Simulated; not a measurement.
SrCo2As2:

```
CELL_PARAMETERS angstrom
-1.99076 1.99076 5.72436
1.99076 -1.99076 5.72436
1.99076 1.99076 -5.72436
ATOMIC_POSITIONS crystal
Sr 0.00000 0.00000 0.00000
As 0.64865 0.64865 0.00000
As 0.35135 0.35135 0.00000
Co 0.25000 0.75000 0.50000
Co 0.75000 0.25000 0.50000
```

The cell is a database's computed one.

Base run:

| Property | Result |
| --- | --- |
| Program | unnamed code |
| Functional | r2SCAN |
| Potentials or basis | built-in PAW |
| Cutoff | 500 eV (not typed: the program's choice for these potentials) |
| k mesh | 7 × 7 × 7 |
| Occupations | fermi-dirac, width 0.05 eV |
| Spin | non-collinear spin, ferromagnetic start, spin-orbit coupling |
| Starting moments | [[0.0, 0.0, 0.0], [0.0, 0.0, 0.0], [0.0, 0.0, 0.0], [0.0, 0.0, 2.0], [0.0, 0.0, 2.0]] μB |

Its results: band gap on the k mesh none (metal or under the smearing width); pressure 0.0 GPa; net moment 1.45 μB per cell; largest force 0.075 eV/Å.

Question: The run is repeated on the same cell with these changes: functional from r2SCAN to PBEsol; cutoff from 500 eV (not typed: the program's choice for these potentials) to 420 eV (not typed: the program's choice for these potentials). What comes out?

Answer: Band gap on the k mesh none (metal or under the smearing width); pressure -2.5 GPa; net moment 1.22 μB per cell; largest force 0.259 eV/Å.

Caveats: the PAW data sets come from PBE, with cores solved anew for the run's functional, which leaves a small shift of forces and pressure; the magnetic or orbital state may not be the lowest (some runs); the thresholds are loose for stress (some runs).

Wall time of the runs with 5 atoms in the input: PBEsol band structure with spin-orbit coupling, 3.2 min on 2 threads of Intel Xeon 6975P-C (Granite Rapids); r2SCAN band structure with spin-orbit coupling, 8.3 min on 2 threads of Intel Xeon Platinum 8375C (Ice Lake). Launch command: `dft run input.yaml --threads 2 --pin off --max-ram 5632MiB --backend cpu --events-out ev --progress --plain --runs-dir out`. This isn't a like-for-like benchmark. The hosts were shared, and the program was a development build.
